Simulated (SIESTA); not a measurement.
**NbAgO3 under changes of volume**

One of the cells (13.032 Å³/atom); the others are scaled copies at fixed shape and fractional positions:

```xyz
5
Lattice="4.0240 0.0000 0.0000 0.0000 4.0240 0.0000 0.0000 0.0000 4.0240" Properties=species:S:1:pos:R:3 pbc="T T T"
Ag    2.0120    2.0120    2.0120
Nb    0.0000    0.0000    0.0000
O     0.0000    0.0000    2.0120
O     0.0000    2.0120    0.0000
O     2.0120    0.0000    0.0000
```

The cell comes from a database or a generator and needn't be the stable form of this composition.

```yaml
Program: SIESTA 5.4.2
Functional: LDA
Potentials_or_basis: PseudoDojo 0.4 standard (LDA files)
Basis: DZP (energy shift 0.003 Ry; two zetas on semicore shells)
Grid_cutoff: 800 Ry
Energy_shift: 0.003 Ry
k_mesh: 5 × 5 × 5
Occupations: fermi-dirac, width 0.05 eV
Spin: no spin polarisation
```

```csv
volume (Å³/atom),energy over the lowest point (meV/atom),pressure (GPa),gap on the mesh (eV)
12.250,0.00,1.0,1.32
12.510,2.11,-3.5,1.30
12.771,11.08,-7.4,1.28
13.032,?,?,?
13.292,46.69,-14.1,1.23
13.553,71.87,-16.8,1.21
13.814,101.45,-19.4,1.18
```

Task: What does the run at 13.032 Å³/atom give?

Result: Energy over the lowest point 26.14 meV/atom; pressure -11.0 GPa; gap on the mesh 1.25 eV.

Worked out: A Birch-Murnaghan fit of order 3 (a polynomial in V^(-2/3)) to the other rows has its minimum at 12.30 Å³/atom with B0 = V·E''(V) = 220 GPa and B' = 4.8. It gives 26.21 meV/atom at 13.032 Å³/atom, against the run's 26.14, and -dE/dV = -11.0 GPa, against -11.0. A straight line through the other rows of the gap, of slope -1.16 eV per unit of ln V, gives 1.25 eV, against the run's 1.25.

Energies are extrapolated to zero smearing.

Caveats: short orbitals over semicore shells can move pressures by several GPa; an odd mesh through Γ misses points on the zone boundary, where band edges often lie; the basis of atomic orbitals isn't converged, which shifts pressures, moduli and gaps. Spin-orbit coupling on Ag, Nb is left out.

Time and hardware: 7 timed runs behind this (LDA single point; inputs of 5 atoms) took 3.8 to 5 min of wall time each (median 4.2 min), on one thread of Intel Xeon at 2.5 GHz (Skylake/Cascade Lake). Launch command: `siesta < NbAgO3.fdf > NbAgO3.out 2>&1`. The hosts were shared with other jobs, which can slow a run.
